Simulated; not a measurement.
Theory: DFT PBE, scalar-relativistic, plane waves, PAW. All cells share a 420 eV cutoff and Γ-centred k meshes spaced at most about 0.3 Å⁻¹ (about 0.25 or finer for metals, 2π included). No spin polarisation in the final relaxations.

Temperature and zero-point effects are left out. Lower structures may exist.

Problem. Which of these relaxed structures of Al2Ru is the lowest in energy?
A.

Space group I4/mmm (No. 139). a = 3.150 Å, b = 3.150 Å, c = 8.474 Å, α = 90.00°, β = 90.00°, γ = 90.00°
```
atom  site  symmetry       x       y       z
  Al    4e       4mm  0.5000  0.5000  0.1594
  Ru    2a     4/mmm  0.0000  0.0000  0.0000
```

B.

Space group P4/mmm (No. 123). a = 4.218 Å, b = 4.218 Å, c = 2.861 Å, α = 90.00°, β = 90.00°, γ = 90.00°
```json
{"atom": "Al", "site": "2e", "symmetry": "mmm.", "x": "0.0000", "y": "0.5000", "z": "0.5000"}
{"atom": "Ru", "site": "1a", "symmetry": "4/mmm", "x": "0.0000", "y": "0.0000", "z": "0.0000"}
```

C.

Space group Fddd:1 (No. 70). a = 4.738 Å, b = 8.053 Å, c = 8.835 Å, α = 90.00°, β = 90.00°, γ = 90.00°
```
atom  site  symmetry       x       y       z
  Al   16f       .2. 0.7500  0.5790  0.2500
  Ru    8b       222  0.7500  0.2500  0.2500
```

Solution. C. It has space group Fddd (No. 70); the next, A, with the MoSi2 (C11b) type, space group I4/mmm (No. 139), lies 31 meV/atom higher. Counting all near atoms (those within 1.25 times the shortest distance at each site; a plus sign parts nearer from farther groups), the lowest has Al 10+4, Ru 10+4 and the next has Al 14, Ru 8+6.

The Fddd cell at 14.0 Å³/atom was relaxed from a Materials Project cell. The I4/mmm cell at 14.0 Å³/atom was relaxed from a Materials Project cell. Cells relaxed within their symmetry can be saddle points. Some candidate types were left out of the draw beforehand, so a known form may be missing.

Run times: 3 of the runs behind this (PBE cell relaxation; inputs of 3 to 6 atoms) took 44 to 99 s of wall time each, on one thread of Intel Xeon Platinum 8259CL (Skylake/Cascade Lake). Launch command: `dft run input.yaml --threads 1 --pin off --max-ram 2560MiB --backend cpu --events-out ev --progress --plain --runs-dir out`. The hosts were shared, so the times are rough. The program was a development build.
